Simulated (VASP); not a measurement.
AlCo3C:

```xyz
5
Lattice="3.7229 0.0000 0.0000 0.0000 3.7229 0.0000 0.0000 0.0000 3.7229" Properties=species:S:1:pos:R:3 pbc="T T T"
Co    1.8615    1.8615    0.0000
Co    1.8615    0.0000    1.8615
Co    0.0000    1.8615    1.8615
Al    0.0000    0.0000    0.0000
C     1.8615    1.8615    1.8615
```

The cell comes from a database or a generator and needn't be the stable form of this composition.

* Program: VASP 6.6.1
* Task: single point
* Functional: r2SCAN
* Potentials or basis: VASP PAW PBE potentials, release 64 (Co, Al, C)
* Cutoff: 900 eV
* k mesh: 6 × 6 × 6
* Occupations: gaussian, width 0.02 eV
* Spin: collinear spin, ferromagnetic start
* Starting moments: [2.0, 2.0, 2.0, 0.0, 0.0] μB

On this cell: pressure -1.3 GPa; largest force zero by symmetry; net moment 2.64 μB per cell; site moments Co +0.95; Al -0.01; C -0.01 μB; band gap on the k mesh none (metal or under the smearing width).

The same run follows on a disturbed copy (grid = ENCUT=900 k=6x6x6 ISMEAR=0 SIGMA=0.02 PREC=Accurate EDIFF=1e-08 LREAL=False ADDGRID=False LASPH=True; atoms moved at random, drawn with an rms of 0.1 Å):

```
Co Al C
1.0
     3.72291    0.00000    0.00000
     0.00000    3.72291    0.00000
     0.00000    0.00000    3.72291
Co Al C
3 1 1
Direct
  0.50672 0.49329 0.99527
  0.48692 0.01753 0.52298
  0.99774 0.50960 0.47424
  0.98456 0.01848 0.99524
  0.50349 0.49140 0.50723
```

What changes?

The energy (extrapolated to zero smearing) moves by +40.6 meV/atom; pressure 0.8 GPa; largest force 2.178 eV/Å; net moment 2.65 μB per cell; site moments Co +0.95, +0.92, +0.99; Al -0.01; C -0.01 μB; band gap on the k mesh none (metal or under the smearing width).

Forces in eV/Å, atoms in the order of the input:
```
Co  -0.347  0.593  0.845
Co   0.135 -2.056 -0.706
Co   0.278  0.144  0.508
Al   0.313 -0.391  0.097
C   -0.380  1.711 -0.744
```

Stress tensor (GPa, compression positive):
```
-0.57 -0.13  0.23
-0.13  2.05  0.74
 0.23  0.74  0.88
```

Caveats: the PAW data sets were made with another functional, which shifts forces and pressure a little.

Run times: of two timed runs behind this (r2SCAN single point; inputs of 5 atoms), the shorter took 8.4 min of wall time and the longer 47 min, on one MPI rank of AMD EPYC 7R13 (Zen 3). Launch command: `mpirun -np 1 vasp_std > vasp.out`. The hosts were shared, so the times are rough.
